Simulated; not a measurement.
# LaP (Fm-3m): a series of runs

One crystal, LaP, is run at these levels: PBE; tasks: single point.

Everything below comes from runs of the program. Logs are shortened: lines on timing, memory, paths and dates and some standing lists are left out, and cuts for length are marked.

## Step 1: The crystal as given

It takes space group Fm-3m (No. 225, cubic). The conventional cell has a = 6.025 Å, b = 6.025 Å, c = 6.025 Å, α = 90.00°, β = 90.00°, γ = 90.00°. La (site symmetry m-3m) has 6 P at 3.01 Å as nearest neighbours. P (site symmetry m-3m) has 6 La at 3.01 Å as nearest neighbours.

## Step 2: Single point, PBE

The input, input.yaml:

```yaml
crystal:
  lattice:
    - [0.0, 3.0125, 3.0125]
    - [3.0125, 0.0, 3.0125]
    - [3.0125, 3.0125, 0.0]
  atoms:
    - { symbol: La, position: [0.0, 0.0, 0.0] }
    - { symbol: P, position: [0.5, 0.5, 0.5] }
hamiltonian:
  xc: pbe
  pseudopotentials: { kind: paw }
kpoints:
  mp_grid: { grid: [8, 8, 8] }
scf:
  occupations: { method: gaussian, width: 0.029 }
output:
  forces: true
  stress: true
  eigenvalues: true
```

Potentials or basis: built-in PAW.

Started as:

```sh
$ dft run input.yaml --threads 2 --pin off --max-ram 5632MiB --backend cpu --events-out ev --progress --plain --runs-dir out
```

The log of the run:

```text
Warning: RAYON_NUM_THREADS=2 ignored (pool sized by the plan → 2); use --threads N
Engine: dft, x86_64-unknown-linux-gnu
Pseudopotentials: kind: paw
Pseudopotential: La, paw, valence charge 11, recommended cutoff 420 eV (normal), La.paw
Pseudopotential: P, paw, valence charge 5, recommended cutoff 420 eV (normal), P.paw
Functional definition: PBE
  parameter kappa = 0.804
  parameter beta = 0.06672455060314922
  exchange = pbe_x(kappa = kappa, mu = beta*pi^2/3)
  correlation = pbe_c(beta = beta)
Crystal: 2 atoms, lattice volume = 54.678 Å³
Basis set: ecut = 420 eV, 1067 PW (Γ), exchange–correlation on 60×60×60 points (8 copies of the dense FFT grid, shifted against one another)
Bands: 12, of which v1, the nominal top of the filled ones, is band 8 counted from 1 (7 counted from 0)
Symmetry: 48 space group operations
Space group: Fm-3m (ITA 225), of the structure as read, at distance tolerance 3.8e-5 Å
k-points: 29 of 512
Non-local potential: La, projectors of the file, l = 0: 3, l = 1: 2, l = 2: 2, l = 3: 3
Non-local potential: P, projectors of the file, l = 0: 2, l = 1: 2, l = 2: 2
PAW form: soft (Blöchl's): semilocal exchange-correlation on the pseudo side does not see the compensation charge
PAW one-centre angular grid: La, 590 points (default); XC on 64 Gauss nodes
PAW one-centre angular grid: P, 110 points (default); XC on 64 Gauss nodes
Initial density: superposition of atomic densities (neutral atoms: chi_scale 0, normalization atom), corrected by the library's trained network
Initial wavefunctions: pseudopotential atomic-orbital guess
Functional: x = pbe(κ = 0.804, μ = 0.2195149727645171), c = pbe(β = 0.06672455060314922)
SCF iter   1: F=—  HF=-7008.956080 eV  |F-HF|=—  |Δ(HF+E_count)|=         —  Δρ=1.05e-3  dr2=1.27e-3  ethr=1.77e-3  ⟨swp⟩=5.3  Hψ=1904  notcnv=0
preconditioner: auto → none  [insulator: Δε(μ)=0.159 eV  Ē_g=10.940 eV  σ=0.029 eV  W_gap=1.00  n_scr=14 (ndim 8)  ℏωp=18.8 eV  f_vac=0.000  D(μ)=0.00/eV (n_scr^D=0)  ε∞_Penn≈4.0]
SCF iter   2: F=—  HF=-7008.955105 eV  |F-HF|=—  |Δ(HF+E_count)|=   9.74e-4  Δρ=6.06e-4  dr2=3.64e-4  ethr=7.91e-6  ⟨swp⟩=2.7  Hψ=961  notcnv=0
SCF iter   3: F=—  HF=-7008.955021 eV  |F-HF|=—  |Δ(HF+E_count)|=   8.37e-5  Δρ=2.22e-4  dr2=7.12e-6  ethr=2.27e-6  ⟨swp⟩=2.0  Hψ=584  notcnv=0
SCF iter   4: F=—  HF=-7008.955039 eV  |F-HF|=—  |Δ(HF+E_count)|=   1.71e-5  Δρ=5.79e-5  dr2=1.08e-6  ethr=4.45e-8  ⟨swp⟩=2.1  Hψ=579  notcnv=0
SCF iter   5: F=—  HF=-7008.955040 eV  |F-HF|=—  |Δ(HF+E_count)|=   1.52e-6  Δρ=1.99e-5  dr2=1.52e-7  ethr=6.76e-9  ⟨swp⟩=2.9  Hψ=590  notcnv=0
SCF iter   6: F=-7008.955040 eV  HF=-7008.955040 eV  |F-HF|=1.18e-8  |Δ(HF+E_count)|=   3.68e-8  Δρ=1.02e-5  dr2=3.25e-8  ethr=6.25e-10  ⟨swp⟩=5.5  Hψ=1690  notcnv=0
SCF 1 converged in 6 iterations: F = -7008.955040 eV  dr2 = 3.25e-8
SCF converged after 6 iterations
Free energy (F): -7008.955040 eV
Harris-Foulkes:  -7008.955040 eV  (|F-HF|=1.18e-8)
Internal energy: -7008.955040 eV  (E = F + TS)
E sigma→0 (E₀):  -7008.955040 eV
Entropy (-TS):   -0.000000 eV (-0.000 meV/atom)
Fermi energy:    8.980675 eV
--- Per-component energies (eV) ---
  E_band       = -37.493230
  E_kinetic    = 261.569099
  E_local      = -391.269763  (includes V_loc(G=0)·N_el)
  E_nonlocal   = 129.826874
  E_hartree    = 121.301837
  E_xc         = -201.150003
  E_vxc        = -208.671745  (∫ρ·V_xc dr)
  E_paw        = -5986.073659  (= ΣΔE_a)
  E_vpaw       = -71.553462  (= ΣTr[D̂ρ^β])
  E_aug_tail   = 0.000003  (compensation charges beyond the density's cutoff)
  E_ewald      = -943.159428
  E_smearing   = -0.000000  (= −TS)
  E_closure    = -0.000000  (closes the sum)
  Σ components = -7008.955040   (vs F -7008.955040, Δ=0.00e0)
--- Forces (eV/Å), atoms counted from 1 ---
  atom   1  La    -0.00000000     0.00000000     0.00000000
  atom   2  P      0.00000000     0.00000000    -0.00000000
  max |Σ_I F_I| component: 9.86e-31 eV/Å
--- Stress (GPa, compression-positive) ---
        1.067008      -0.000000       0.000000
       -0.000000       1.067008       0.000000
        0.000000      -0.000000       1.067008
  P = ⅓ Tr σ = 1.0670 GPa (10.670 kbar)
--- Band table (eV; the first three rows and the last of 29) ---
  k-point 0: bands = ["-22.7721", "-6.2930", "-6.2930", "-6.2930", "-0.1876", "9.0655", "9.0655", "9.0655", "10.7742", "10.7742", "10.7742", "11.5933"]
  k-point 1: bands = ["-22.7650", "-6.4067", "-6.3005", "-6.3005", "0.0203", "8.3967", "8.6419", "8.6419", "10.7685", "10.9771", "10.9771", "11.7899"]
  k-point 2: bands = ["-22.7480", "-6.6605", "-6.3186", "-6.3186", "0.5262", "7.2393", "7.9615", "7.9615", "10.8949", "11.3949", "11.3949", "11.9534"]
  k-point 28: bands = ["-22.7083", "-6.6443", "-6.6443", "-6.5461", "0.5895", "7.3106", "8.0036", "8.0036", "11.1876", "11.1876", "11.9300", "11.9300"]
```

Wall time 0.49 s (2 threads of Intel Xeon 6975P-C (Granite Rapids), shared host); peak memory 0.37 GiB.

Results:

| Item | Value |
| --- | --- |
| Free energy | -7008.9550 eV |
| Pressure | 1.1 GPa |

Levels at points of the mesh, in eV from the Fermi level:
```
             k point  band 5  band 6  band 7  band 8  band 9  band 10  band 11  band 12
  (0.00, 0.00, 0.00)   -9.17    0.08    0.08    0.08    1.79     1.79     1.79     2.61
 (0.00, 0.00, -0.50)   -7.68   -3.05   -1.67   -1.67    2.47     2.75     2.75     3.02
(0.00, -0.50, -0.50)   -8.79   -0.89   -0.12   -0.12   -0.08     2.89     2.92     2.99
```

The run has no spin-orbit coupling, so splittings on La are missing.

## Step 3: Single point, PBE

Edit input.yaml of step 2 so:

```diff
@@ -14,3 +14,3 @@
 scf:
-  occupations: { method: gaussian, width: 0.029 }
+  occupations: { method: gaussian, width: 0.03 }
 output:
@@ -19 +19,5 @@
   eigenvalues: true
+  write_density: true
+  write_potential: true
+  elf: true
+  volumetric_format: npy
```

Potentials or basis: built-in PAW.

Started as:

```sh
$ dft run input.yaml --threads 2 --pin off --max-ram 5632MiB --backend cpu --events-out ev --progress --plain --runs-dir out
```

It took 0.59 s on 2 threads of Intel Xeon 6975P-C (Granite Rapids), shared host; peak memory 0.38 GiB.

The run converged. Its results:

- Free energy: -7008.9550 eV
- Pressure: 1.1 GPa

Levels at points of the mesh, in eV from the Fermi level:
```
             k point  band 4  band 5  band 6  band 7  band 8  band 9  band 10  band 11  band 12
  (0.00, 0.00, 0.00)  -15.27   -9.17    0.08    0.08    0.08    1.79     1.79     1.79     2.61
 (0.00, 0.00, -0.50)  -15.32   -7.68   -3.05   -1.67   -1.67    2.47     2.75     2.75     3.02
(0.00, -0.50, -0.50)  -15.47   -8.79   -0.89   -0.12   -0.12   -0.08     2.89     2.92     2.99
```

Spin-orbit coupling is left out, which matters for the levels of La.
